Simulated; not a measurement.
## How far is PAW off for RbHO?

```
Rb H O
1.0
     2.05890   -5.39404    0.00000
     2.05890    5.39404    0.00000
     0.00000    0.00000    4.20269
Rb H O
2 2 2
Direct
  0.63821 0.36179 0.26106
  0.36179 0.63821 0.76106
  0.96775 0.03225 0.39679
  0.03225 0.96775 0.89679
  0.90179 0.09821 0.23754
  0.09821 0.90179 0.73754
```

Atoms are numbered in the order listed.

The conventional cell has a = 4.118 Å, b = 10.788 Å, c = 4.203 Å, α = 90.00°, β = 90.00°, γ = 90.00°. Rb (atom 1) is surrounded by 4 H at 2.81 to 2.82 Å and 5 O at 2.85 to 3.04 Å. Around H (atom 3) lie 1 O at 0.98 Å. O (atom 5) is surrounded by 1 H at 0.98 Å.

Structure from Materials Project entry mp-626620 (possibly hypothetical), not relaxed further.

Methods: DFT, r2SCAN, PAW with the program's default frozen-core files, scalar-relativistic; DFT, r2SCAN, all-electron PAW with datasets made for the crystal, scalar-relativistic.

For PAW: a Γ-centred 7×7×6 k mesh, Fermi–Dirac smearing of 0.03 eV, cutoff 500 eV, no spin polarisation; the PAW files were made with PBE, and the program remakes their frozen cores for this functional. The crystal-made all-electron datasets (AE datasets) take a cutoff of 980 eV at this cell. The runs share mesh, smearing and spin set-up. Plane-wave (PAW) pressures include the program's estimate of the Pulay term.

Stress and pressure are positive in compression.

Levels count from the top of the valence band.

```csv
quantity,PAW,AE datasets
pressure (GPa),-0.04,-0.03
stress xx (GPa),0.07,0.07
stress yy (GPa),-0.15,-0.15
stress zz (GPa),-0.02,-0.02
"force on H3, y (eV/Å)",0.133,0.133
"force on O5, z (eV/Å)",0.115,0.115
band gap (eV),4.338,4.337
highest filled level at Z (eV),-0.433,-0.434
lowest empty level at Z (eV),6.703,6.700
highest filled level at A0 (eV),-0.218,-0.218
lowest empty level at A0 (eV),6.389,6.386
highest filled level at T (eV),-0.464,-0.465
lowest empty level at T (eV),6.796,6.793
```

Cost: of two timed runs behind this (inputs of 6 atoms), the shorter needed 32 s of wall time and the longer 2.2 min, on 2 threads of AMD EPYC 9R45 (Zen 5). Launch command: `dft run input.yaml --threads 2 --pin off --max-ram 6144MiB --backend cpu --events-out ev --progress --plain --runs-dir out`. The hosts were shared with other jobs. The program was a development build.
